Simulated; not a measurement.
GdCd2 (P6/mmm), the program, DFT, PBE, all-electron LAPW, Dirac equation with spin-orbit coupling.

Command: `dft run input.yaml --threads 2 --pin off --max-ram 6144MiB --backend cpu --events-out ev --progress --plain --runs-dir out`

```yaml
crystal:
  lattice:
    - [4.9646396048, 0.0, 0.0]
    - [-2.4823198024, 4.2995040184, 0.0]
    - [0.0, 0.0, 3.4808024]
  atoms:
    - { symbol: Gd, position: [0.0, 0.0, 0.0], spin: 7.0, spin_axis: [1.0, 0.0, 0.0] }
    - { symbol: Cd, position: [0.6666666667, 0.3333333333, 0.5] }
    - { symbol: Cd, position: [0.3333333333, 0.6666666667, 0.5] }
magnetization:
  noncollinear: true
  spin_orbit: true
  spin_spiral: { q: [0.5, 0.0, 0.0] }
kpoints:
  mp_grid: { grid: [8, 8, 9] }
scf:
  occupations: { method: fermi_dirac, width: 0.03 }
  max_iter: 75
hamiltonian:
  xc: pbe
  pseudopotentials: { kind: all_electron, lapw: { basis_error: 0.001 } }
output:
  eigenvalues: false
```

Output:

```
Error: magnetization.spin_spiral with magnetization.spin_orbit: true — spin–orbit coupling ties the spin to the crystal's axes, so that no translation beside a turn of the spin leaves the Hamiltonian invariant and a spiral has no cell of its own; drop magnetization.spin_orbit, or run a supercell in which the spiral closes
```

Question: What is wrong with this input?

Answer: The generalised Bloch theorem holds only without spin–orbit coupling.

The run behind this (3 atoms in its input) lasted 0.03 s of wall time on 2 threads of Arm Neoverse V1. The host was shared with other jobs. The program was a development build.
